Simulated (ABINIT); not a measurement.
Input of an ABINIT 10.8.3 (patched build) run:

Contents of run.abi:

```
# Datasets: ground state, then fixed potential
ndtset 2

# Pseudopotentials
pp_dirpath "./"
pseudos "Ru.GGA_PBE-JTH.xml, B.GGA_PBE-JTH.xml"

# Structure
acell 3*1.0 Angstrom
rprim
     2.8650000000     0.0000000000     0.0000000000
     0.0000000000     4.6450000000     0.0000000000
     0.0000000000     0.0000000000     4.0450000000
ntypat 2
znucl 44 5
natom 6
typat 1 1 2 2 2 2
xcart
     2.7070326735     4.3888889244     1.1527064799
     0.0000000000     0.0000000000     6.4912356943
     2.7070326735     6.0654444936     4.8844790493
     2.7070326735     2.7123333553     4.8844790493
     0.0000000000     1.6765555691     2.7594631249
     0.0000000000     7.1012222797     2.7594631249
chkprim 0
chksymtnons 0
tolsym 1.0e-6

# Plane-wave basis
ecut 18.0
pawecutdg 36.0

# Exchange and correlation
ixc -497498
usekden 1
pawxcdev 0

# Bands and occupations
occopt 3
tsmear 0.05 eV

# SCF cycle
nstep 100

# Output
iomode 3
prtwf 0
prteig 0
prtebands 0
enunit 1
prtden1 1
prtkden1 1

# Dataset 1
kptopt1 1
ngkpt1 8 5 6
nshiftk1 1
shiftk1 0.0 0.0 0.0
nband1 27
tolvrs1 1.0e-7

# Dataset 2: bands along G-X-S-Y-G-Z-U-R-T-Z
iscf2 -2
getden2 1
getkden2 1
nband2 33
nbdbuf2 4
tolwfr2 1.0e-11
kptopt2 -9
ndivsm2 5
prteig2 1
kptbounds2
     0.0000000000     0.0000000000     0.0000000000
    -0.5000000000     0.0000000000     0.0000000000
    -0.5000000000     0.0000000000    -0.5000000000
     0.0000000000     0.0000000000    -0.5000000000
     0.0000000000     0.0000000000     0.0000000000
     0.0000000000    -0.5000000000     0.0000000000
    -0.5000000000    -0.5000000000     0.0000000000
    -0.5000000000    -0.5000000000    -0.5000000000
     0.0000000000    -0.5000000000    -0.5000000000
     0.0000000000    -0.5000000000     0.0000000000
```

Potentials or basis: JTH PAW PBE v2.0.

Run with:

```console
$ abinit run.abi > log 2>&1
```

(1) Estimate the band gap on the k mesh.

(2) Predict the largest force.

(3) What does it give for the pressure?

Results:

(1) none (metal or under the smearing width).

(2) 0.518 eV/Å.

(3) 0.0 GPa.

Caveat: the PAW data sets were made with another functional, which shifts forces and pressure a little; the atomic spheres overlap.

Timing: the r2SCAN band structure behind this (6 atoms in its input) took 7.4 min (wall time) on one thread of Arm Neoverse V1. The host was shared, so the time is rough.
